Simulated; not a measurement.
TeF4 with sulfur replacing F: gradients before and after relaxing the atoms

Start: a supercell of TeF4 (space group P2_12_12_1) built from a computed structure from the Materials Project (it need not be an observed phase), with all atoms left at the host's positions.

```cif
data_structure
_symmetry_space_group_name_H-M 'P 1'
_symmetry_Int_Tables_number 1
_cell_length_a 11.1865
_cell_length_b 10.7055
_cell_length_c 8.1318
_cell_angle_alpha 71.378
_cell_angle_beta 65.081
_cell_angle_gamma 43.541
_cell_volume 608.25
loop_
_atom_site_label
_atom_site_type_symbol
_atom_site_fract_x
_atom_site_fract_y
_atom_site_fract_z
_atom_site_occupancy
Te1 Te 0.73622 0.88541 0.26172 1
Te2 Te 0.23622 0.38541 0.76172 1
Te3 Te 0.88541 0.23622 0.11665 1
Te4 Te 0.38541 0.73622 0.61665 1
Te5 Te 0.11665 0.26172 0.38541 1
Te6 Te 0.61665 0.76172 0.88541 1
Te7 Te 0.26172 0.61665 0.23622 1
Te8 Te 0.76172 0.11665 0.73622 1
F9 F 0.23317 0.70986 0.00036 1
F10 F 0.73317 0.20986 0.50036 1
S11 S 0.42272 0.62124 0.43955 1
F12 F 0.92272 0.12124 0.93955 1
F13 F 0.51650 0.43955 0.12124 1
F14 F 0.01650 0.93955 0.62124 1
F15 F 0.26978 0.97878 0.43425 1
F16 F 0.76978 0.47878 0.93425 1
F17 F 0.08703 0.19587 0.95359 1
F18 F 0.58703 0.69587 0.45359 1
F19 F 0.69587 0.08703 0.26351 1
F20 F 0.19587 0.58703 0.76351 1
F21 F 0.26351 0.45359 0.19587 1
F22 F 0.76351 0.95359 0.69587 1
F23 F 0.12124 0.42272 0.01650 1
F24 F 0.62124 0.92272 0.51650 1
F25 F 0.47878 0.26978 0.81719 1
F26 F 0.97878 0.76978 0.31719 1
F27 F 0.95359 0.26351 0.58703 1
F28 F 0.45359 0.76351 0.08703 1
F29 F 0.93955 0.51650 0.42272 1
F30 F 0.43955 0.01650 0.92272 1
F31 F 0.50036 0.05661 0.23317 1
F32 F 0.00036 0.55661 0.73317 1
F33 F 0.93425 0.31719 0.26978 1
F34 F 0.43425 0.81719 0.76978 1
F35 F 0.20986 0.23317 0.55661 1
F36 F 0.70986 0.73317 0.05661 1
F37 F 0.31719 0.43425 0.47878 1
F38 F 0.81719 0.93425 0.97878 1
F39 F 0.05661 0.00036 0.20986 1
F40 F 0.55661 0.50036 0.70986 1
```

Atom numbers follow the list; atoms alike are taken as one site, whose name carries the number of the first.

The numbers come from a DFT calculation (PBE, plane waves and PAW, scalar-relativistic, 420 eV cutoff, Γ-centred 3×3×3 k-points, Fermi–Dirac smearing 0.01 eV, cell charge -1).

The largest force at the start is 15 eV/Å. Relaxing the ions at fixed cell moves them by 0.642 Å at most (atom 11, S) and 0.245 Å rms.

```csv
site,atom,moved (Å),first shell before,first shell after,V_zz before (10²¹ V/m²),η before
Te1,1,0.199,5 F at 1.86–2.21 Å,5 F at 1.90–2.16 Å,-40.7,0.04
Te2,2,0.135,5 F at 1.86–2.21 Å,4 F at 1.88–2.19 Å; also 1 F at 2.29 Å,-43.4,0.05
Te4,4,0.240,"4 F at 1.86–2.21 Å, 1 S at 1.91 Å","2 F at 1.95 Å, 1 S at 2.23 Å; also 2 F at 2.47–2.57 Å",-90.9,0.27
Te6,6,0.124,5 F at 1.86–2.21 Å,4 F at 1.88–2.02 Å; also 1 F at 2.25 Å,-39.8,0.31
S,11,0.642,1 Te at 1.91 Å,1 Te at 2.23 Å,7.61,0.14
F18,18,0.340,1 Te at 1.86 Å,1 Te at 1.95 Å,15.85,0.21
F25,25,0.160,"2 Te at 2.13–2.21 Å, angle 151°",1 Te at 2.16 Å; also 1 Te at 2.29 Å,13.98,0.28
F36,36,0.163,1 Te at 1.90 Å,1 Te at 1.98 Å,14.77,0.11
F37,37,0.393,"2 Te at 2.13–2.21 Å, angle 151°","2 Te at 2.19–2.23 Å, angle 154°",14.31,0.33
F40,40,0.364,1 Te at 1.90 Å,1 Te at 1.95 Å,14.38,0.18
```

**Question.** What are V_zz and η after the relaxation?

**Answer.** 

| site | atom | V_zz after | η after | change of V_zz |
| --- | --- | --- | --- | --- |
| Te1 | 1 | -36.3 | 0.08 | +4.43 |
| Te2 | 2 | -40.6 | 0.04 | +2.79 |
| Te4 | 4 | -64.9 | 0.19 | +25.97 |
| Te6 | 6 | -38.5 | 0.43 | +1.31 |
| S | 11 | 16.28 | 0.02 | +8.67 |
| F18 | 18 | 17.74 | 0.12 | +1.89 |
| F25 | 25 | 13.92 | 0.15 | -0.06 |
| F36 | 36 | 14.09 | 0.15 | -0.68 |
| F37 | 37 | 14.31 | 0.15 | 0.00 |
| F40 | 40 | 16.14 | 0.13 | +1.76 |

The largest change of V_zz is on Te4, from -90.9 to -64.9. In per cent, |V_zz| changes by -29 to -3 on Te, -5 to +12 on F, +114 on S (all sites that start above 0.5). Where |V_zz| stays above 0.1, η moves most on F37, from 0.33 to 0.15. The table leaves out 30 of the 40 sites, with |V_zz| up to 41.20; their tensors move by 9.63 at most along any direction. The statements above cover all sites. The host's own positions weren't relaxed first, so part of the change far from the defect can be the host's relaxation.

The defect repeats with the cell of 40 atoms, so it feels its images: sites between two images don't show the values beside a lone defect, and zeros or small values of η there can come from the images' arrangement. F and Te carry a gradient in the pure host already, so the values there aren't the defect's effect alone. A uniform background compensates the cell's charge. Without spin–orbit coupling the gradients at and beside Te can be off by some per cent, at some sites by more.
Before: The cell keeps the host's lattice, where the PBE pressure is 10 GPa (in a charged cell this depends on the convention for the mean potential). The neighbours have not yet relaxed around the defect (largest force 15 eV/Å), so the values at and beside it are those of a strained start, not of the defect in a real crystal.

Cost: of two timed runs behind this (inputs of 40 atoms), the shorter took 2.1 min of wall time and the longer 16 min, on 4 threads of Intel Xeon at 2.7 GHz. Launch command: `dft run input.yaml --threads 4 --pin off --max-ram 8192MiB --backend cpu --events-out ev --progress --plain --runs-dir out`. The machines were shared, and the program was a development build.
